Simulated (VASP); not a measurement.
# CuCl (P6_3mc) in VASP: settings compared, part 2 of 2

VASP 6.6.1. The steps go on from the part before.

### 3 Relaxation of cell and atoms, PBE+D3(BJ)

This run uses another cell than the first one, of 21.25 Å³/atom, 1.062 times its volume.

Input file INCAR:

```
SYSTEM = CuCl
PREC     = Accurate       ! precision mode
ENCUT    = 600            ! plane-wave cutoff, eV
EDIFF    = 1E-6           ! SCF threshold, eV
ISMEAR   = 0              ! smearing method
SIGMA    = 0.03           ! smearing width, eV
LREAL    = .False.        ! projectors in reciprocal space
LASPH    = .True.         ! aspherical terms in the spheres
NELM     = 80             ! most SCF steps
ALGO     = Normal         ! electronic algorithm
ISIF     = 3              ! what is computed and relaxed
LWAVE    = .False.        ! write WAVECAR
LCHARG   = .False.        ! write CHGCAR
GGA      = PE             ! functional
IVDW     = 12             ! dispersion correction
IBRION   = 2              ! ionic algorithm
NSW      = 90             ! ionic steps
EDIFFG   = -0.01          ! ionic threshold
```

Input file KPOINTS:

```
Automatic mesh
0
Gamma
  9 9 4
  0 0 0
```

Input file POSCAR:

```
CuCl
1.0
    3.9100000000      0.0000000000      0.0000000000
   -1.9550000000      3.3861593288      0.0000000000
    0.0000000000      0.0000000000      6.4200000000
Cu Cl
2 2
Direct
    0.3333333333      0.6666666667      0.0000000000
    0.6666666667      0.3333333333      0.5000000000
    0.3333333333      0.6666666667      0.3850000000
    0.6666666667      0.3333333333      0.8850000000
```

Potentials or basis: VASP PAW PBE potentials, release 64 (Cu, Cl).

Run with:

```sh
cat potpaw_PBE.64/Cu/POTCAR potpaw_PBE.64/Cl/POTCAR > POTCAR
mpirun -np 1 vasp_std > vasp.out
```

OUTCAR:

```text
SYSTEM = CuCl
   PREC = Accurate
   ENCUT = 600
   EDIFF = 1E-6
   ISMEAR = 0
   LREAL = .False.
   LASPH = .True.
   NELM = 80
   ISIF = 3
   GGA = PE
   IVDW = 12
   IBRION = 2
   NSW = 90
   EDIFFG = -0.01
 IVDW          = 12

 ion  position               nearest neighbor table
   1  0.333  0.667  0.000-   4 2.38   4 2.38   4 2.38   3 2.47
   2  0.667  0.333  0.500-   3 2.38   3 2.38   3 2.38   4 2.47
   3  0.333  0.667  0.385-   2 2.38   2 2.38   2 2.38   1 2.47
   4  0.667  0.333  0.885-   1 2.38   1 2.38   1 2.38   2 2.47

  LATTYP: Found a hexagonal cell.
 ALAT       =     3.9100000000
 C/A-ratio  =     1.6419437340

  Lattice vectors:

 A1 = (   3.9100000000,   0.0000000000,   0.0000000000)
 A2 = (  -1.9550000000,   3.3861593288,   0.0000000000)
 A3 = (   0.0000000000,   0.0000000000,   6.4200000000)

Analysis of symmetry for initial positions (statically):
[... 312 lines left out ...]
------------------------ aborting loop because EDIFF is reached ----------------------------------------
[... 79 lines left out ...]
--------------------------------------- Ionic step       24  -------------------------------------------

 number of electron      36.0000020 magnetization

 Free energy of the ion-electron system (eV)
  ---------------------------------------------------
  ext. energy  EPLUGINS =         0.00000000
  ---------------------------------------------------
  free energy    TOTEN  =       -12.65180773 eV

  energy without entropy =      -12.65180773  energy(sigma->0) =      -12.65180773

 E-fermi :   4.4180     XC(G=0):  -9.6071

 val. band max:        4.2747602354   @ k =   0.0000   0.0000   0.0000
 cond. band min:       4.9395288921   @ k =   0.0000   0.0000   0.0000
 fundamental gap:      0.6647686567
 Fermi energy:         4.4180441216

 k-point     1 :       0.0000    0.0000    0.0000
  band No.  band energies     occupation
      1     -12.9649      2.00000
      2     -12.4883      2.00000
      3      -2.6757      2.00000
      4      -0.9387      2.00000
      5      -0.7371      2.00000
      6      -0.7371      2.00000
[... 589 lines left out ...]
     21       9.0223      0.00000
     22      10.6936      0.00000

 [... further k-points ...]

------------------------ aborting loop because EDIFF is reached ----------------------------------------

 Edisp (eV)   -1.16710

 E8    (eV) :    -0.4549
[... 27 lines left out ...]
  FREE ENERGIE OF THE ION-ELECTRON SYSTEM (eV)
  ---------------------------------------------------
  free  energy   TOTEN  =       -13.8189108831 eV

  energy  without entropy=      -13.8189108831  energy(sigma->0) =      -13.81891088

 reached required accuracy - stopping structural energy minimisation
```

OSZICAR:

```text
N       E                     dE             d eps       ncg     rms          rms(c)
DAV:   1     0.329329838866E+03    0.32933E+03   -0.17850E+04  1584   0.222E+03
DAV:   2     0.347097505790E+02   -0.29462E+03   -0.28622E+03  1590   0.405E+02
DAV:   3    -0.107430299270E+02   -0.45453E+02   -0.44419E+02  2344   0.176E+02
DAV:   4    -0.129502689446E+02   -0.22072E+01   -0.21986E+01  2246   0.382E+01
[... 229 lines left out ...]
       N       E                     dE             d eps       ncg     rms          rms(c)
DAV:   1    -0.126518164882E+02   -0.98389E-04   -0.30505E-04  2376   0.191E-01    0.210E-02
DAV:   2    -0.126518105334E+02    0.59547E-05   -0.39204E-05  2214   0.135E-01    0.963E-03
DAV:   3    -0.126518084332E+02    0.21002E-05   -0.87431E-06  1628   0.724E-02    0.625E-03
DAV:   4    -0.126518077318E+02    0.70140E-06   -0.40887E-06  1350   0.253E-02
  24 F= -.13818911E+02 E0= -.13818911E+02  d E =-.381726E-04
```

Wall time 12 min (1 thread of Intel Xeon Platinum 8559C (Emerald Rapids), shared host); peak memory 0.28 GiB.

What came out:

```yaml
Free_energy: -13.8189 eV
Relaxed_volume: 19.05 Å³/atom
Relaxed_cell: a = 3.747 Å, b = 3.747 Å, c = 6.269 Å, α = 90.00°, β = 90.00°, γ = 120.00°
Space_group_after_relaxing_to_0.05_Å: P6_3mc (No. 186)
Energy_gained_by_relaxing: 37.1 meV/atom
Ionic_steps: 24
Pressure_after_relaxing: 0.0 GPa
Largest_force_after_relaxing: 0.005 eV/Å
Band_gap_on_the_k_mesh: 0.66 eV, direct
Dispersion_energy_per_atom: -0.292 eV
```

Forces on the atoms (eV/Å):
```
Cu   0.000  0.000 -0.005
Cu   0.000  0.000 -0.005
Cl   0.000  0.000  0.005
Cl   0.000  0.000  0.005
```

Step by step:
```
step  energy change (eV)  largest force (eV/Å)  pressure (GPa)  volume (Å³)
   1              0.0000                0.0485           -4.47        85.00
   2             -0.1303                0.1189           -1.40        77.91
   3             -0.1270                0.1548            1.46        74.55
   4             -0.1351                0.1376            0.12        76.15
   5             -0.1352                0.1358            0.12        76.32
   6             -0.1341                0.1274           -0.49        77.11
   7             -0.1352                0.1341           -0.02        76.48
   8             -0.1399                0.0893           -0.01        76.36
   9             -0.1411                0.0332            0.06        76.23
  10             -0.1411                0.0465            0.09        76.26
  11             -0.1422                0.0393           -0.05        76.38
  12             -0.1443                0.0201           -0.37        76.74
  13             -0.1441                0.0204           -0.87        77.45
  14             -0.1449                0.0049           -0.58        77.03
  15             -0.1454                0.0040           -0.53        76.96
  16             -0.1468                0.0002           -0.32        76.74
  17             -0.1483                0.0064           -0.18        76.29
  18             -0.1463                0.0260            0.52        75.39
  19             -0.1484                0.0116            0.07        76.06
  20             -0.1484                0.0110            0.09        76.11
  21             -0.1484                0.0096            0.03        76.20
  22             -0.1484                0.0092            0.07        76.18
  23             -0.1484                0.0050           -0.11        76.21
  24             -0.1484                0.0051           -0.02        76.21
```

Final structure:
```
Cu Cl
1.0
     3.74670    0.00000    0.00000
    -1.87335    3.24474    0.00000
     0.00000    0.00000    6.26894
Cu Cl
2 2
Cartesian
  0.0000 2.1632 0.0627
  1.8734 1.0816 3.1971
  0.0000 2.1632 2.3509
  1.8734 1.0816 5.4853
```

Caveat: the volume moved by -10 % from the deposited cell, more than functionals usually miss.

### 4 Relaxation of cell and atoms, PBE+D3(BJ)

This run uses another cell than the first one, of 19.05 Å³/atom, 0.952 times its volume.

Changes to INCAR since step 3:

```diff
@@ -3,3 +3,3 @@
 ENCUT    = 600            ! plane-wave cutoff, eV
-EDIFF    = 1E-6           ! SCF threshold, eV
+EDIFF    = 1E-7           ! SCF threshold, eV
 ISMEAR   = 0              ! smearing method
@@ -17,2 +17,2 @@
 NSW      = 90             ! ionic steps
-EDIFFG   = -0.01          ! ionic threshold
+EDIFFG   = -0.005         ! ionic threshold
```

KPOINTS is that of step 3.

Input file POSCAR:

```
CuCl                                    
1.0
    3.7467034318      0.0000000000     -0.0000000000
   -1.8733517159      3.2447403524     -0.0000000000
   -0.0000000000      0.0000000000      6.2689378535
  Cu              Cl            
     2     2
Direct
     0.3333333332999970    0.6666666667000030    0.0099978887399909
     0.6666666667000030    0.3333333332999970    0.5099978887399909
     0.3333333332999970    0.6666666667000030    0.3750021112600071
     0.6666666667000030    0.3333333332999970    0.8750021112600072
```

Run with:

```sh
cat potpaw_PBE.64/Cu/POTCAR potpaw_PBE.64/Cl/POTCAR > POTCAR
mpirun -np 1 vasp_std > vasp.out
```

Run time: 95 s. Hardware: 1 thread of Intel Xeon Platinum 8559C (Emerald Rapids), shared host; peak memory 0.24 GiB.

Results (log left out):

* Free energy: -13.8173 eV
* Relaxed volume: 19.05 Å³/atom
* Relaxed cell: a = 3.746 Å, b = 3.746 Å, c = 6.270 Å, α = 90.00°, β = 90.00°, γ = 120.00°
* Space group after relaxing (to 0.05 Å): P6_3mc (No. 186)
* Energy gained by relaxing: 0.0 meV/atom
* Ionic steps: 2
* Pressure after relaxing: 0.0 GPa
* Band gap on the k mesh: 0.66 eV, direct
* Dispersion energy per atom: -0.292 eV

Final structure:
```
Cu Cl
1.0
     3.74570    0.00000    0.00000
    -1.87285    3.24387    0.00000
     0.00000    0.00000    6.26988
Cu Cl
2 2
Direct
  0.33333 0.66667 0.00997
  0.66667 0.33333 0.50997
  0.33333 0.66667 0.37503
  0.66667 0.33333 0.87503
```

Levels at points of the mesh, in eV from the valence-band top:
```
           k point  band 15  band 16  band 17  band 18  band 19  band 20  band 21  band 22
(0.00, 0.00, 0.00)    -0.65    -0.04     0.00     0.00     0.66     3.01     6.70     6.87
(0.00, 0.00, 0.50)    -0.35    -0.35    -0.35    -0.35     2.42     2.42     5.97     5.97
```
